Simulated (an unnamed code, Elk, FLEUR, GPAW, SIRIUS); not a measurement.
## Equation of state of MgS under LDA

```
CELL_PARAMETERS angstrom
0.00000 2.83312 2.83312
2.83312 0.00000 2.83312
2.83312 2.83312 0.00000
ATOMIC_POSITIONS crystal
S 0.25000 0.25000 0.25000
Mg 0.00000 0.00000 0.00000
```

The cell comes from a database or a generator and needn't be the stable form of this composition.

The cell was scaled at fixed shape and fractions and run with SIRIUS, all-electron FP-LAPW, apw+lo standard; LDA, k mesh 8 × 8 × 8 on the cell of 2 atoms, fermi-dirac occupations of 0.05 eV, no spin polarisation, no spin-orbit coupling. Energies are those that the program minimises, any entropy of the smearing included.

| V (Å³/atom) | energy over the lowest row (meV/atom) |
| --- | --- |
| 21.3758 | 2.34 |
| 21.8306 | 0.00 |
| 22.2854 | 1.27 |
| 22.7402 | ? |
| 23.1950 | 13.55 |
| 23.6498 | 23.83 |
| 24.1046 | 36.54 |

**Question.** Fit the third-order Birch-Murnaghan form, give V0, B0 and B′, and predict the energy left open.

**Answer.** With y = (V0/V)^(2/3), E = E0 + (9 V0 B0/16) [(y - 1)³ B′ + (y - 1)² (6 - 4y)]. Least squares through the rows shown give V0 = 21.8879 Å³/atom, E0 = -0.05 meV, B0 = 61.61 GPa (1 eV/Å³ = 160.218 GPa) and B′ = 4.13, with a largest miss of 0.03 meV. At V = 22.7402 the form with these constants gives 5.93 meV; the run gave 5.85 meV an atom. Other set-ups at this level, from all their volumes (Å³/atom, GPa): Elk, all-electron APW+lo, large basis: V0 21.892, B0 61.5; FLEUR, all-electron, FLAPW: V0 21.877, B0 61.6; GPAW, the program's PAW data sets (release 1.2.1) made for this functional: V0 21.891, B0 61.55; the unnamed code, all-electron LAPW, scalar-relativistic: V0 21.889, B0 61.54.

Wall time of the runs with 2 atoms in the input, where recorded: LDA equation of state in the unnamed code, 1.9 min on one thread. They ran on various AMD EPYC, Arm Neoverse and Intel Xeon processors. The times give a sense of scale. The hosts were shared, so the times are rough. The unnamed code was a development build.
